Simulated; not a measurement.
## SnS with fluorine replacing S — gradients around a point defect

Defect: fluorine replacing S, cell charge +1, 24 atoms; a supercell of SnS (space group Cmcm) built from a Materials Project structure (computed, not necessarily an observed phase), with the ions relaxed around the defect (PBE).

Space group Amm2 (No. 38); a = 8.1806, b = 12.2713, c = 11.7962 Å.

| site | Wyckoff | site symmetry | x | y | z |
| --- | --- | --- | --- | --- | --- |
| Sn1 | 2b | mm2 | 0.5000 | 0.5000 | 0.7066 |
| Sn2 | 2a | mm2 | 0.0000 | 0.5000 | 0.7112 |
| Sn3 | 4e | m.. | 0.5000 | 0.6705 | 0.2055 |
| Sn4 | 4d | m.. | 0.0000 | 0.6633 | 0.2015 |
| Sn7 | 4c | .m. | 0.2641 | 0.5000 | 0.9571 |
| Sn9 | 8f | 1 | 0.2419 | 0.6669 | 0.4615 |
| F | 2b | mm2 | 0.5000 | 0.5000 | 0.5269 |
| S14 | 2a | mm2 | 0.0000 | 0.5000 | 0.4876 |
| S15 | 4e | m.. | 0.5000 | 0.6617 | 0.9817 |
| S16 | 4d | m.. | 0.0000 | 0.6822 | 0.9780 |
| S19 | 4c | .m. | 0.2398 | 0.5000 | 0.1753 |
| S21 | 8f | 1 | 0.2558 | 0.6660 | 0.6808 |

One atom of each set is listed; the run and its k-mesh use a cell of 24 atoms with edges of 8.51, 11.80, 8.18 Å.

Method: Kohn–Sham DFT, PBE, plane waves and PAW, scalar-relativistic, 420 eV cutoff, Γ-centred 3×3×3 k-points, Fermi–Dirac smearing 0.01 eV, cell charge +1.

Conventions: |V_zz| ≥ |V_yy| ≥ |V_xx|, η = (V_xx − V_yy)/V_zz, C_Q = eQV_zz/h.

Moments used: Q(33S) = -69.40 mb. A dash for C_Q marks nuclei without such a moment.

(1) What gradients do the nuclei at and around the defect feel?

## Answers

(1) The run is not spin-polarised.

```json
{"site": "F", "atoms alike": "1", "distance (Å)": "0.00", "V_zz (10²¹ V/m²)": "6.84", "η": "0.06", "C_Q (MHz)": "–"}
{"site": "Sn1", "atoms alike": "1", "distance (Å)": "2.12", "V_zz (10²¹ V/m²)": "-6.15", "η": "0.06", "C_Q (MHz)": "–"}
{"site": "Sn9", "atoms alike": "4", "distance (Å)": "3.04", "V_zz (10²¹ V/m²)": "-17.37", "η": "0.14", "C_Q (MHz)": "–"}
{"site": "S21", "atoms alike": "4", "distance (Å)": "3.38", "V_zz (10²¹ V/m²)": "-1.14", "η": "0.44", "C_Q (MHz)": "1.92"}
{"site": "S14", "atoms alike": "1", "distance (Å)": "4.12", "V_zz (10²¹ V/m²)": "1.39", "η": "0.76", "C_Q (MHz)": "-2.34"}
{"site": "S15", "atoms alike": "2", "distance (Å)": "4.19", "V_zz (10²¹ V/m²)": "-2.23", "η": "0.35", "C_Q (MHz)": "3.74"}
{"site": "S16", "atoms alike": "2", "distance (Å)": "5.68", "V_zz (10²¹ V/m²)": "-3.00", "η": "0.10", "C_Q (MHz)": "5.04"}
{"site": "Sn4", "atoms alike": "2", "distance (Å)": "5.96", "V_zz (10²¹ V/m²)": "-10.99", "η": "0.00", "C_Q (MHz)": "–"}
```

The nearest sites are listed, then the nearest (where missing) and the farthest of each element: 8 of 12 sites, with |V_zz| up to 16.79 on the others.

In the pure host the sites of S and Sn aren't cubic and carry a gradient already, which isn't given here, so their values aren't the defect's effect alone.

The impurity has 1 Sn at 2.12 Å; also 4 Sn at 3.04 Å. It stands 0.5 Å off the host's site.

The defect repeats with the cell of 24 atoms, so it feels its images. S14, S16 and Sn4 lie about as near to a second image as to the first, so V_zz and η there (zeros too) aren't those beside a lone defect. The relaxation keeps the site symmetry mm2 of the start, so the impurity can move only along its axis; a start off the site could end lower. A uniform background compensates the cell's charge. Without spin–orbit coupling (the program notes it for Sn) the gradients can shift by some per cent, and by up to a factor of two as the program warns.

Timing: the run behind this (24 atoms in its input) took 10 min of wall time on one thread of Arm Neoverse V1, with a peak memory of 1.3 GiB. The command was `dft run input.yaml --threads 1 --pin off --max-ram 3072MiB --backend cpu --events-out ev --progress --plain --runs-dir out`. The machine was shared, and the program was a development build.
